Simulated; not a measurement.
The cell is TaAs2 (C2/m) from a database of computed structures; cell and atoms were relaxed with r2SCAN. It is monoclinic, C2/m (No. 12); a = 9.364 Å, b = 3.419 Å, c = 7.798 Å, β = 119.8° in the conventional setting, 18.05 Å³ an atom. Ta has 8 As at 2.66–2.74 Å; As has 1 As at 2.43 Å and 3 Ta at 2.66–2.67 Å; As has 5 Ta at 2.71–2.74 Å.

The questions ask for values computed with a plane-wave code on this geometry. Calculated for a static, non-magnetic cell.

Q: What gap does r2SCAN give, and where are the band edges?

A: With r2SCAN the bands overlap by 0.25 eV (counted from 1, band 43 peaks at M₂ and band 44 bottoms out at D₂–A (0.90 of the way from D₂)): no gap.

Q: How does the gap change from r2SCAN to LDA (8×8×4)?

A: LDA gives no gap: the lowest nominally empty band dips 0.28 eV below the top of the last filled one (its bottom at M₂–D (0.30 of the way from M₂), the top at M₂), so the cell is a metal or semimetal at this level.

Q: What does PBE give for the gap (8×8×4 mesh)?

A: PBE gives no gap: the lowest nominally empty band dips 0.27 eV below the top of the last filled one (its bottom at M₂–D (0.30 of the way from M₂), the top at M₂), so the cell is a metal or semimetal at this level.

Q: Estimate the gap with PBE+SOC on 8×8×4.

A: PBE+SOC gives no gap: the lowest nominally empty band dips 0.25 eV below the top of the last filled one (its bottom at M₂–D (0.30 of the way from M₂), the top at M₂), so the cell is a metal or semimetal at this level. Spin-orbit coupling itself accounts for +0.02 eV.

Q: What do these levels agree on?

A: No level opens a gap, but no hybrid is among them, and semilocal functionals can close a real gap.

Only the levels marked +SOC include spin-orbit coupling.

Where an edge lies off the special points, it is a point of the mesh or the k point where a search put PBE's edge or least direct gap, reused for the other functionals, whose own edges may lie a little apart.

Set aside, since their points miss a band edge that the other levels read or their mesh is too coarse: PBE0.

Run times: 6 timed runs behind this (inputs of 6 atoms) took 13 to 99 s of wall time each (median 22 s), on 2 threads of AMD EPYC 7R13 (Zen 3), plus one NVIDIA H100 GPU for one of the runs. Among them: PBE band structure, 13 s on 2 threads; LDA single point, 13 s on 2 threads; r2SCAN single point, 23 s on 2 threads; PBE relaxation, 47 s on 2 threads; r2SCAN relaxation, 99 s on 2 threads. Launch command of the longest: `dft run input.yaml --threads 2 --pin off --max-ram 29491MiB --backend cpu --events-out ev --progress --plain --runs-dir out`. Each time covers all that its run computed. The hosts were shared, so the times are rough. The program was a development build.
